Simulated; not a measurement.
Debugging a dielectric-dependent hybrid calculation of CuI, space group F-43m (the Python package of the program (0.2.0)).

Script `ddh.py`:
```python
from dataclasses import dataclass

import dft as az
import numpy as np


@dataclass(frozen=True)
class Options:
    scf_tol: float = 1e-09
    occupations: str = "fixed"


cfg = Options()


def count_gap(report):
    # lowest empty less highest filled band, counting bands; zero where they overlap
    return max(report.get("gap_by_band_count_ev") or 0.0, 0.0)

cui = (
    az.Lattice.fcc(6.063)
    .space_group(216)
    .atom("Cu", (0.25, 0.25, 0.75))
    .atom("I", (0.0, 0.0, 0.0))
    .primitive()
)

base = (
    cui.calculation()
    .scf(tolerance=cfg.scf_tol)
    .kpoints(4, 4)
    .basis(18 * az.Ha)
    .occupations(cfg.occupations)
    .band_table()
)
semilocal = base.functional("pbe").run(threads=1, pin="off").report
hybrid = base.functional(exchange="pbe", correlation="pbe", exact_fraction="inverse_dielectric").run(threads=1, pin="off").report
alpha = hybrid["hybrid"]["exact_exchange_fraction"]
print(f"fraction of exact exchange {alpha:.4f}, so eps_inf = {1 / alpha:.2f}")
print(f"gap by band count: {count_gap(semilocal):.3f} eV semilocal, {count_gap(hybrid):.3f} eV hybrid")
```

Running `python ddh.py` prints:
```text
Traceback (most recent call last):
  File "ddh.py", line 31, in <module>
    .kpoints(4, 4)
     ~~~~~~~^^^^^^
  ...
dft.errors.InputError: .kpoints: what is read by position is the divisions, one whole number for all three axes or three, or the one word "gamma", got (4, 4). The rest is named: spacing=, density=, length=, shift= (mesh steps: half a step is 0.5), center=, and points= for k-points listed one by one  [kpoints.mp_grid.grid]
```
(Library frames cut from the traceback.)

What is wrong, and how is it mended?

The fault: the mesh has two divisions, not one or three. The change:

```diff
--- before
+++ after
@@ -9,2 +9,3 @@
     scf_tol: float = 1e-09
+    kgrid: tuple[int, ...] = (4, 4, 4)
     occupations: str = "fixed"
@@ -30,3 +31,3 @@
     .scf(tolerance=cfg.scf_tol)
-    .kpoints(4, 4)
+    .kpoints(*cfg.kgrid, center="gamma")
     .basis(18 * az.Ha)
```

With that change:

`python ddh.py` gives:
```text
fraction of exact exchange 0.1568, so eps_inf = 6.38
gap by band count: 1.119 eV semilocal, 2.502 eV hybrid
```

The run is spin-unpolarised. The k-point mesh is coarse, and energy and stress weren't tested for convergence. Of the deposited cell: the entry's cell lengths or inner coordinates differ somewhat from later room-temperature determinations. The starting cell is as deposited in a crystallographic database; the results hold for this polymorph, which needn't be the stable one. Levels are Kohn-Sham eigenvalues on this mesh, without spin-orbit coupling. The gaps are those of a coarse mesh; the run finds the dielectric constant of the semilocal functional on meshes of its own. Run time: 51 s on 1 thread of Arm Neoverse V1 (shared host), peak memory 1.1 GiB.
